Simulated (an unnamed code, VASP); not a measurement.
# Two plane-wave programs on SbPt

File INCAR:

```
PREC = Accurate
ENCUT = 520
EDIFF = 1E-6
ISMEAR = -1
SIGMA = 0.05
LREAL = F
LASPH = T
NELM = 80
ALGO = Normal
ISIF = 2
LWAVE = F
LCHARG = F
GGA = PS
NBANDS = 23
```

Contents of KPOINTS:

```
regular mesh
0
Gamma
  8 8 5
```

Contents of POSCAR:

```
SbPt
1.0
    4.2008048284      0.0000000000      0.0000000000
   -2.1004024142      3.6380036977      0.0000000000
    0.0000000000      0.0000000000      5.5772821386
Pt Sb
2 2
Direct
    0.0000000000      0.0000000000      0.5000000000
    0.0000000000      0.0000000000      0.0000000000
    0.6666666667      0.3333333333      0.7500000000
    0.3333333333      0.6666666667      0.2500000000
```

input.yaml

```yaml
crystal:
  lattice:
    - [4.2008048284, 0.0, 0.0]
    - [-2.1004024142, 3.6380036977, 0.0]
    - [0.0, 0.0, 5.5772821386]
  atoms:
    - { symbol: Pt, position: [0.0, 0.0, 0.5] }
    - { symbol: Pt, position: [0.0, 0.0, 0.0] }
    - { symbol: Sb, position: [0.6666666667, 0.3333333333, 0.75] }
    - { symbol: Sb, position: [0.3333333333, 0.6666666667, 0.25] }
hamiltonian:
  xc: pbesol
  pseudopotentials: { kind: paw }
kpoints:
  mp_grid: { grid: [8, 8, 5] }
scf:
  occupations: { method: fermi_dirac, width: 0.05 }
output:
  forces: true
  stress: true
  eigenvalues: true
```

Alike in both runs: task single point; functional PBEsol; k mesh 8 × 8 × 5; occupations fermi-dirac, width 0.05 eV; no spin polarisation.

```csv
,VASP,unnamed code
version,VASP 6.6.1,unnamed code
potentials or method,"VASP PAW PBE potentials, release 64 (Pt, Sb)",unnamed-code PAW
plane-wave cutoff (eV),520,420
valence electrons in the cell,30,66
```

The unnamed code gave:

| Item | Value |
| --- | --- |
| gap on the k mesh at the Fermi level (eV) | none |
| pressure (GPa) | -4.3 |
| largest component of the traceless stress (GPa) | 1.03 |

Task: Estimate VASP's values.

Result: gap on the k mesh at the Fermi level (eV): none; pressure (GPa): -4.5; largest component of the traceless stress (GPa): 1.04.

A gap of «none» marks a metal or a gap that the smearing closes. The two sets of potentials don't hold the same shells in valence.

Caveats: the PAW data sets were made with another functional, which shifts forces and pressure a little (VASP); the PAW data sets come from PBE, with cores solved anew for the run's functional, which leaves a small shift of forces and pressure (unnamed code). Spin-orbit coupling is left out, which matters for the levels of Pt, Sb.

Time and hardware:

|  | VASP | unnamed code |
| --- | --- | --- |
| wall time | not given | 3 s |
| run on | 1 core | 2 threads |
| processor | Intel Xeon Platinum 8375C (Ice Lake) | Arm Neoverse V1 |
| launch command | `mpirun -np 1 vasp_std > vasp.out` | `dft run input.yaml --threads 2 --pin off --max-ram 5632MiB --backend cpu --events-out ev --progress --plain --runs-dir out` |

Each run was timed once on a shared host, so it is rough. A time includes anything else that the run computed. The unnamed code was a development build.
